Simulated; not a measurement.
# Two states of CoTePb2O6

```yaml
crystal:
  lattice:
    - [-2.83248, 2.83248, 4.00453]
    - [2.83248, -2.83248, 4.00453]
    - [2.83248, 2.83248, -4.00453]
  atoms:
    - { symbol: Pb, position: [0.25000, 0.75000, 0.50000] }
    - { symbol: Pb, position: [0.75000, 0.25000, 0.50000] }
    - { symbol: Co, position: [0.00000, 0.00000, 0.00000] }
    - { symbol: Te, position: [0.50000, 0.50000, 0.00000] }
    - { symbol: O, position: [0.26145, 0.26145, 0.52290] }
    - { symbol: O, position: [0.26145, 0.73855, 0.00000] }
    - { symbol: O, position: [0.73855, 0.73855, 0.47710] }
    - { symbol: O, position: [0.73855, 0.26145, 0.00000] }
    - { symbol: O, position: [0.25960, 0.25960, 0.00000] }
    - { symbol: O, position: [0.74040, 0.74040, 0.00000] }
```

Method: PBE; PAW, plane waves to 420 eV, 5×5×5 Γ-centred mesh, tetrahedron occupations, atoms fixed.

State A: no moments (no spin polarisation). State B: Co3 up (collinear spin).

**Question.** Which state is lower, and how do they differ?

**Answer.** State B is lower by 79.1 meV an atom at zero smearing.

| state | free energy (meV/atom) | largest moment in a small sphere (μB) | net moment (μB/cell) | gap on mesh (eV) | pressure (GPa) | largest force (eV/Å) |
| --- | --- | --- | --- | --- | --- | --- |
| A | 79.1 | 0.00 | 0.00 | metal | 3.1 | 1.87 |
| B | 0.0 | 2.48 | 3.00 | 0.31 | 5.9 | 0.94 |

Origin: a database entry at a rescaled volume. Caveats: empty levels are not fully converged; the state breaks the symmetry of the cell; no spin-orbit coupling, which can shift this gap by tenths of an eV; gaps of Fe, Co and Ni magnets come out low on these datasets; forces and stress under tetrahedra may miss the slope of the energy; odd electron count without spin polarisation, so a magnetic state may lie lower; the k mesh is coarse if the cell is a metal; atoms or cell far from equilibrium.

Timing: of two timed runs behind this (inputs of 10 atoms), the shorter took 22 s of wall time and the longer 54 s, on 2 threads of AMD EPYC 9R45 (Zen 5). Launch command: `dft run input.yaml --threads 2 --pin off --max-ram 5120MiB --backend cpu --events-out ev --progress --plain --runs-dir out`. The hosts were shared with other jobs. The program was a development build.
